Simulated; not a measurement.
Rough cost of magnetic runs on LiO (P4/mmm), 3 threads of Arm Neoverse V2, on a shared host.

```yaml
crystal:
  lattice:
    - [2.56389, 0.00000, 0.00000]
    - [0.00000, 2.56389, 0.00000]
    - [0.00000, 0.00000, 2.48736]
  atoms:
    - { symbol: Li, position: [0.50000, 0.50000, 0.50000] }
    - { symbol: O, position: [0.00000, 0.00000, 0.00000] }
```

```
                                                                                           run  functional, mesh  k points solved  bands  iterations  wall time (s)  peak memory (GiB)
LAPW: compressed by 2 % along z at fixed volume; collinear moments without spin–orbit coupling        PBE, 8×8×9               75     10          10            6.2               0.44
 PAW: compressed by 2 % along z at fixed volume; collinear moments without spin–orbit coupling        PBE, 8×8×9               75      9          11            1.1               0.26
      PAW: compressed by 2 % along z at fixed volume; spin–orbit coupling, moments along [001]        PBE, 8×8×9               75     18          12            2.1               0.32
      PAW: compressed by 2 % along z at fixed volume; spin–orbit coupling, moments along [100]        PBE, 8×8×9              125     18          12            3.3               0.36
```

Question: Roughly how much dearer is an iteration by LAPW than by PAW among the runs with the first row's mesh and spin treatment (collinear)?

Answer: About 6 times (medians of wall time over iterations; times from a shared host are rough).
